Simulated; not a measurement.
Varying the input for Hg

The reference input for the program (plane-wave DFT with PAW):

```yaml
crystal:
  lattice:
    - [2.2339762741, -2.0458582601, 0.0]
    - [2.2339762741, 2.0458582601, 0.0]
    - [-0.3487351701, 0.0, 3.0398006871]
  atoms:
    - { symbol: Hg, position: [0.5, 0.5, 0.5] }
basis:
  ecutwfc: 420
kpoints:
  mp_grid: { grid: [6, 6, 6] }
hamiltonian:
  xc: pbe
scf:
  occupations: { method: gaussian, width: 0.1 }
output:
  forces: true
  stress: true
  eigenvalues: true
```

Command:

```bash
dft run input.yaml --threads 1 --pin off --max-ram 1331MiB --backend cpu --events-out ev --progress --plain --runs-dir out
```

The run converges in 6 SCF iterations on 68 irreducible k-points: pressure 0.43 GPa, no gap.

These settings were drawn at random to show what each does; none of the numbers is a converged property of the crystal. Each trial's input is given as a difference from the reference's; energies are extrapolated to zero smearing where there is one, and pressure is positive in compression. Charged cells sit in a uniform background, and their pressures hang on that convention.

Question: Trial 1:

```diff
 basis:
-  ecutwfc: 420
+  ecutwfc: 60
+  ecutrho_ratio: 10
 kpoints:
-  mp_grid: { grid: [6, 6, 6] }
+  mp_grid: { grid: [7, 3, 5] }
 hamiltonian:
-  xc: pbe
+  xc: revpbe
+  hubbard: { sites: [{ species: Hg, l: d, u_eff: 3.8 }], projectors: atomic }
 scf:
-  occupations: { method: gaussian, width: 0.1 }
+  occupations: { method: tetrahedron }
+  convergence: { dr2_threshold: "1e-4 eV" }
+  max_iter: 60
```

What does the program give?

Answer: The run converges in 7 SCF iterations on 53 irreducible k-points: pressure -277 GPa (unreliable at so low a cutoff), gap on the sampled k-points 1.95 eV (the reference is a metal, so it comes from the sampling or the changed settings). It warns that the printed bands weren't solved further after the SCF; that the cutoff lies under the recommended one, 420 eV for these potentials; that the SCF threshold is loose for the forces; that the SCF threshold is loose for the stress; that the mesh lowers the symmetry; that forces and stress under tetrahedra may miss the energy's slope. Under a U the state reached may not be the lowest.

Question: Trial 2:

```diff
 basis:
+  precision: f64
 kpoints:
-  mp_grid: { grid: [6, 6, 6] }
+  mp_grid: { grid: [4, 3, 5], shift: [0, 0, 0.5] }
 hamiltonian:
+  dispersion: d3bj
 scf:
-  occupations: { method: gaussian, width: 0.1 }
+  occupations: { method: methfessel_paxton, width: 0.01 }
```

What does the program give?

Answer: The run converges in 5 SCF iterations on 31 irreducible k-points: pressure -2.18 GPa, no gap. It warns that the mesh lowers the symmetry.

Question: Trial 3:

```diff
 basis:
+  ecutrho_ratio: 4
 kpoints:
-  mp_grid: { grid: [6, 6, 6] }
+  mp_grid: { kspacing: 0.51 }
 scf:
-  occupations: { method: gaussian, width: 0.1 }
+  occupations: { method: gaussian, width: "0.02 Ry" }
+  max_iter: 8
+  convergence: { dr2_threshold: "1e-23 eV" }
+relax:
+  adjacent_minimum: "off"
+  f_tol: 0.1
+  max_steps: 30
```

How does this run end?

Answer: The run stops unconverged after 8 SCF iterations:

```text
Error: did not converge after 8 iterations: dr2 = 1.32e-15 (threshold 1.00e-23), under the density mixer `msr1`, which `scf.mixing.algorithm: auto` chose by the deck's other keys (type `scf.mixing.algorithm: msr1` to keep it); raise `scf.max_iter`, which need not help a stalled SCF …
```

Next try, with these keys changed back:

```diff
 scf:
-  max_iter: 8
-  convergence: { dr2_threshold: "1e-23 eV" }
+  max_iter: 63
```

The relaxation ends after 1 step and 6 SCF iterations, 0.00 meV per atom in free energy under its start, at 27.79 Å³/atom: energy 8.50 meV per atom below the reference, pressure 0.96 GPa, no gap. It warns that the SCF threshold is loose for the stress.

Question: Trial 4:

```diff
 basis:
-  ecutwfc: 420
+  ecutrho_ratio: 3
 kpoints:
-  mp_grid: { grid: [6, 6, 6] }
+  mp_grid: { grid: [6, 1, 3], shift: [0.5, 0.5, 0.5] }
 scf:
-  occupations: { method: gaussian, width: 0.1 }
+  occupations: { method: fermi_dirac, width: 0.051 }
+accuracy: low
```

How does this run end?

Answer: The run converges in 8 SCF iterations on 9 irreducible k-points: energy 4.69 eV per atom above the reference, pressure 28.20 GPa, no gap. It warns that the density cutoff lies under the recommended one; that the mesh lowers the symmetry.

Question: Trial 5 (the one atom moved, which only shifts the crystal as a whole):

```diff
 crystal:
   atoms:
-    - { symbol: Hg, position: [0.5, 0.5, 0.5] }
+    - { symbol: Hg, position: [1.395, 1.439, 1.176] }
 basis:
-  ecutwfc: 420
+  ecutrho_ratio: 2
 kpoints:
-  mp_grid: { grid: [6, 6, 6] }
+  mp_grid: { grid: [6, 2, 6] }
 hamiltonian:
-  xc: pbe
+  xc: blyp
 scf:
+  max_iter: 83
```

What does the program give?

Answer: The run converges in 6 SCF iterations on 40 irreducible k-points: pressure 7.92 GPa, no gap. It warns that the density cutoff lies under the recommended one; that the mesh lowers the symmetry.

Question: Trial 6:

```diff
 kpoints:
-  mp_grid: { grid: [6, 6, 6] }
+  mp_grid: { grid: [4, 4, 4] }
```

What happens?

Answer: The run converges in 7 SCF iterations on 24 irreducible k-points: energy 168 meV per atom above the reference, pressure 0.82 GPa, no gap.

Question: Trial 7:

```diff
+total_charge: -0.1
 basis:
-  ecutwfc: 420
+  ecutwfc: "18 Ry"
 output:
-  forces: true
-  stress: true
+  forces: false
+  stress: false
```

What does the program give?

Answer: The run converges in 7 SCF iterations on 68 irreducible k-points: no gap. It warns that the cutoff lies under the recommended one, 420 eV for these potentials.

Question: Trial 8:

```diff
 basis:
-  ecutwfc: 420
+  ecutrho_ratio: 6
 hamiltonian:
-  xc: pbe
+  xc: rpbe
```

What happens?

Answer: The run converges in 6 SCF iterations on 68 irreducible k-points: pressure 2.74 GPa, no gap.

Question: Trial 9:

```diff
 kpoints:
-  mp_grid: { grid: [6, 6, 6] }
+  mp_grid: { kspacing: 0.56 }
 hamiltonian:
-  xc: pbe
+  xc: pw92
 scf:
+  mixing: { preconditioner: kerker }
+  max_iter: 30
+  convergence: { dr2_threshold: "1e-8 eV" }
+magnetization:
+  spin_polarized: true
+  initial_magnetization: 3.0
+  spin_locking: { lock_magnetization: hard }
```

How does this run end?

Answer: The run converges in 9 SCF iterations on 24 irreducible k-points: pressure 21.15 GPa, no gap, cell moment 3.00 μB. It warns that the SCF threshold is loose for the stress.

Question: Trial 10:

```diff
 crystal:
   atoms:
-    - { symbol: Hg, position: [0.5, 0.5, 0.5] }
+    - { symbol: Hg, position: [0.5, 0.5, 0.5], spin: 0.1 }
 basis:
-  ecutwfc: 420
+  ecutrho_ratio: 5
 kpoints:
-  mp_grid: { grid: [6, 6, 6] }
+  mp_grid: { grid: [2, 2, 2] }
 hamiltonian:
+  hubbard:
+    sites: [{ species: Hg, l: d, u_eff: 4.5 }]
+    projectors: ortho-atomic
+  pseudopotentials: { kind: nc }
 scf:
+  lower_state_search: "off"
+  n_extra_bands: 20
 output:
+  populations: true
+magnetization:
+  spin_polarized: true
```

What does the program give?

Answer: The run converges in 21 SCF iterations on 6 irreducible k-points: at 898 eV, the cutoff that these potentials take when none is typed, pressure 11.67 GPa, no gap, cell moment 0.19 μB. It warns that the count of filled bands differs between k-points.

Question: Trial 11:

```diff
 basis:
+  xc_grid: 3
 scf:
-  occupations: { method: gaussian, width: 0.1 }
+  occupations: { method: gaussian, width: 0.11 }
+  mixing: { beta: 0.62, ndim: 20 }
+  initial_density: { chi_scale: 0, normalization: atom }
+  max_iter: 84
```

What does the program give?

Answer: The run converges in 6 SCF iterations on 68 irreducible k-points: energy 0.11 meV per atom below the reference, pressure 0.43 GPa, no gap.

Question: Trial 12 (volume scaled):

```diff
 crystal:
   lattice:
-    - [2.2339762741, -2.0458582601, 0.0]
-    - [2.2339762741, 2.0458582601, 0.0]
-    - [-0.3487351701, 0.0, 3.0398006871]
+    - [2.2560962896, -2.0661155999, 0.0]
+    - [2.2560962896, 2.0661155999, 0.0]
+    - [-0.3521882181, 0.0, 3.0698996811]
 basis:
+  ecutrho_ratio: 10
 scf:
+  max_iter: 80
+  convergence: { dr2_threshold: "1e-10 eV" }
```

What does the program give?

Answer: The run converges in 7 SCF iterations on 68 irreducible k-points: energy 0.41 meV per atom above the reference, pressure -0.55 GPa, no gap.

Cost: 14 timed runs behind this (1 unconverged or failed) lasted 1.1 to 9.9 s of wall time each (median 2.5 s), on one thread (processor not recorded). Of these: revPBE+U single point, 1.1 s; PBE+D3(BJ) single point, 1.6 s; PBE single point (6 runs), 1.2 to 3.2 s each; BLYP single point, 2.5 s; RPBE single point, 3 s; PBE+U single point, 9.9 s. Each time covers all that its run computed. The program was a development build.
